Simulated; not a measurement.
# AlIr: checking dH/dP = V

Computed with an electronic-structure code, DFT PBE, scalar-relativistic, plane waves, PAW. (420 eV cutoff, 14×14×14 k-mesh, Gaussian smearing of 0.10 eV, no spin polarisation)

The relaxed crystal:

```xyz
2
Lattice="3.0157 0.0000 0.0000 0.0000 3.0157 0.0000 0.0000 0.0000 3.0157" Properties=species:S:1:pos:R:3 pbc="T T T"
Al    0.0000    0.0000    0.0000
Ir    1.5078    1.5078    1.5078
```

Cell and atoms were relaxed at each target pressure within the start's symmetry (Pm-3m), at zero temperature; other phases can be more stable under pressure. H = E + PV with P the target; E is the free energy at the smearing used, whose derivative the pressure is, per atom and counted from zero pressure.

Spin–orbit coupling is left out, which can shift energies with elements as heavy as these.

| P (GPa) | V (Å³/atom) | E − E0 (meV) | H − H0 (meV) |
| --- | --- | --- | --- |
| 0 | 13.712 | 0.0 | 0.0 |
| 2 | 13.597 | 0.7 | 170.4 |
| 5 | 13.427 | 4.4 | 423.5 |
| 10 | 13.178 | 16.1 | 838.6 |
| 20 | 12.739 | 56.8 | 1647.0 |
| 40 | 12.044 | 184.9 | 3191.8 |

Problem. Thermodynamics gives dH/dP = V along a relaxed path. Integrate V over P by the trapezoid rule and compare with the computed enthalpies.

Solution. With 1 eV/Å³ = 160.22 GPa, each step adds the mean volume times ΔP / 160.22:
| P (GPa) | ∫V dP (meV) | H − H0 (meV) | difference (meV) |
| --- | --- | --- | --- |
| 2 | 170.5 | 170.4 | 0.0 |
| 5 | 423.5 | 423.5 | 0.0 |
| 10 | 838.6 | 838.6 | 0.0 |
| 20 | 1647.5 | 1647.0 | 0.4 |
| 40 | 3194.3 | 3191.8 | 2.5 |

V(P) curves upward, so the trapezoid rule runs high; integrating a smooth curve through the same points puts that excess at about 2.6 meV at 40 GPa, against the 2.5 meV found.

Problem. At 40 GPa, how much of the enthalpy change is stored energy and how much is the PV term?

Solution. E rises by 185 meV/atom and PV is 40 × 12.044 / 160.22 = 3007 meV/atom, so PV makes 94 % of ΔH. So between rival structures at high pressure a small difference in volume can outweigh the difference in energy: 1 % of this volume is worth 30.1 meV/atom at this pressure.

Problem. What bulk modulus do the lowest pressures give?

Solution. From the pressures that the runs reached, -2.02 GPa (13.836 Å³) and 1.98 GPa (13.597 Å³), B = −ΔP/Δln V = 4.00 / 0.0174 = 230 GPa, a mean over that range.

Cost: 7 of the runs behind this (inputs of 2 atoms) took 6 to 20 s of wall time each (median 16 s), on 1 to 2 threads of Intel Xeon Platinum 8559C (Emerald Rapids), where recorded. For example: PBE cell relaxation, 6 s on 2 threads. Some hosts were shared, and the program was a development build.
